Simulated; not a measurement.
A plane-wave DFT run (scalar-relativistic PAW potentials unless the input names others): input and command.

```yaml
crystal:
  lattice:
    - [0.0, 2.7009711439, 2.7009711439]
    - [2.7009711439, 0.0, 2.7009711439]
    - [2.7009711439, 2.7009711439, 0.0]
  atoms:
    - { symbol: Si, position: [0.75, 0.75, 0.75] }
    - { symbol: Si, position: [0.5, 0.5, 0.5] }
basis:
  ecutwfc: 420
kpoints:
  mp_grid: { grid: [12, 12, 12] }
hamiltonian:
  xc: lda
scf:
  occupations: { method: gaussian, width: 0.02 }
  mixing: { algorithm: broyden, beta: 0.95, ndim: 1, preconditioner: none }
  max_iter: 50
output:
  forces: true
  eigenvalues: true
  stress: true
```

```bash
dft run input.yaml --threads 4 --pin off --max-ram 8192MiB --backend cpu --events-out ev --progress --plain --runs-dir out
```

Abridged log:
```
Basis set: ecut = 420 eV, 749 PW (Γ)
Bands: 8, of which v1, the nominal top of the filled ones, is band 4 counted from 1 (3 counted from 0)
Symmetry: 48 space group operations
k-points: 72 of 1728
SCF iter   1: F=—  HF=-1217.297308 eV  |F-HF|=—  |Δ(HF+E_count)|=         —  Δρ=4.22e-3  dr2=4.14e-3  ethr=1.77e-3  ⟨swp⟩=6.2  Hψ=5261  notcnv=0
SCF iter   2: F=—  HF=-1217.296582 eV  |F-HF|=—  |Δ(HF+E_count)|=   7.26e-4  Δρ=2.59e-4  dr2=4.85e-5  ethr=5.18e-5  ⟨swp⟩=2.8  Hψ=1724  notcnv=0  κ⁻¹=1.0e0(r=1)
SCF iter   3: F=—  HF=-1217.296565 eV  |F-HF|=—  |Δ(HF+E_count)|=   1.72e-5  Δρ=9.47e-5  dr2=4.70e-6  ethr=6.06e-7  ⟨swp⟩=2.0  Hψ=864  notcnv=0  κ⁻¹=1.0e0(r=1)
SCF iter   4: F=-1217.296563 eV  HF=-1217.296563 eV  |F-HF|=3.59e-11  |Δ(HF+E_count)|=   2.05e-6  Δρ=4.48e-6  dr2=7.06e-9  ethr=1.25e-9  ⟨swp⟩=3.5  Hψ=2838  notcnv=0
SCF 1 converged in 4 iterations: F = -1217.296563 eV  dr2 = 7.06e-9
SCF converged after 4 iterations
Stability not checked: this state was not tested for a lower state beside it, because the mixer in use, unlike msr1, does not test its closes by its own steps (another_mixer; see scf.mixing.algorithm and scf.lower_state_search)
Free energy (F): -1217.296563 eV
Harris-Foulkes:  -1217.296563 eV  (|F-HF|=3.59e-11)
Internal energy: -1217.296563 eV  (E = F + TS)
E sigma→0 (E₀):  -1217.296563 eV
Fermi energy:    6.440277 eV
--- Forces (eV/Å), atoms counted from 1 ---
  atom   1  Si     0.00000000     0.00000000     0.00000000
  atom   2  Si     0.00000000     0.00000000     0.00000000
--- Stress (GPa, compression-positive) ---
        0.003552       0.000000       0.000000
        0.000000       0.003552       0.000000
        0.000000       0.000000       0.003552
  P = ⅓ Tr σ = 0.0036 GPa (0.036 kbar)
```

One setting here is unusual or wrong in general: mixing far too strong (scf.mixing: not typed → {"algorithm": "broyden", "beta": 0.95, "ndim": 1, "preconditioner": "none"}). For this cell it did little harm to the result: the run converged in 4 SCF iterations with an energy at zero smearing within 0.01 meV/atom of the reference's, pressure 0.00 GPa, largest force 0.000 eV/Å, gap on the mesh 0.44 eV. A reference run on usual settings, whose relaxation ended at this geometry, converged, and the end of its own relaxation has pressure 0.00 GPa, largest force 0.000 eV/Å, gap on the mesh 0.44 eV.

It took 1.3 s on 4 threads of Intel(R) Xeon(R) Processor @ 2.10GHz (Emerald Rapids) (shared host), peak memory 0.3 GiB.